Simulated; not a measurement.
Trial structure of HfS3, not yet relaxed:

```cif
data_structure
_symmetry_space_group_name_H-M 'P 1'
_symmetry_Int_Tables_number 1
_cell_length_a 5.3062
_cell_length_b 5.3062
_cell_length_c 5.3062
_cell_angle_alpha 57.068
_cell_angle_beta 57.068
_cell_angle_gamma 57.068
_cell_volume 98.50
loop_
_atom_site_label
_atom_site_type_symbol
_atom_site_fract_x
_atom_site_fract_y
_atom_site_fract_z
_atom_site_occupancy
Hf1 Hf 0.00000 0.00000 0.00000 1
S1 S 0.00000 0.00000 0.50000 1
S2 S 0.50000 0.00000 0.00000 1
S3 S 0.00000 0.50000 0.00000 1
```

Method: DFT PBE, scalar-relativistic, plane waves, PAW. Cutoff 420 eV; k points 6×6×6 on the computed 4-atom cell (Γ-centred); Gaussian smearing, width 0.10 eV; no spin polarisation.

Formation energies are uncorrected and refer to the elements' standard structures at the same level.

Q: Estimate its pressure, forces and energy as it stands.

A: The pressure is -2.1 GPa (the mean over three directions, positive in compression), the largest force is 0.00 eV/Å (symmetry fixes the atoms), and the energy is +0.03 eV/atom against the elements. The shortest distance is 2.53 Å.

Q: Is it a good guess?

A: A rough one: relaxing gains about 0.61 eV/atom (the start's value is from the coarse mesh, so the gain is rough) in 15 ionic steps and ends at −0.59 eV/atom on the finer mesh. The symmetry stays R-3m (No. 166). The volume per atom grows by 19.2 %, from 24.6 to 29.4 Å³. The shortest distance goes from 2.53 Å (S–S) to 2.48 Å (Hf–S). The ratio c/a of the conventional cell changes by a factor of 0.59. Conventional cell: a = 6.395 Å, c = 9.945 Å. Around Hf lie 6 S at 2.48 Å; S is surrounded by 2 Hf at 2.48 Å.

The last run used a 12×12×12 mesh for its 4-atom cell and Gaussian smearing of 0.10 eV. These runs have no spin–orbit coupling, which can matter for Hf. The reference form of S is held partly by dispersion forces, which this level lacks. The relaxation can't lower the symmetry of the start, and the grade says only how near the guess is to its own end. A structure relaxed within its symmetry needn't be a true minimum. Another cell of HfS3 relaxed alike, in P2_1/m (a Materials Project cell), lies 0.61 eV/atom lower, so this cell isn't the stable form at this level.

Wall time of the runs, where recorded: PBE single point (4 atoms), 1.8 s; PBE cell relaxation (3 runs, 4 to 8 atoms), 28 s to 2.3 min each. They ran on one thread of AMD EPYC 9R45 (Zen 5). Launch command: `dft run input.yaml --threads 1 --pin off --max-ram 2560MiB --backend cpu --events-out ev --progress --plain --runs-dir out`. This isn't a like-for-like benchmark. The hosts were shared, so the times are rough. The program was a development build.
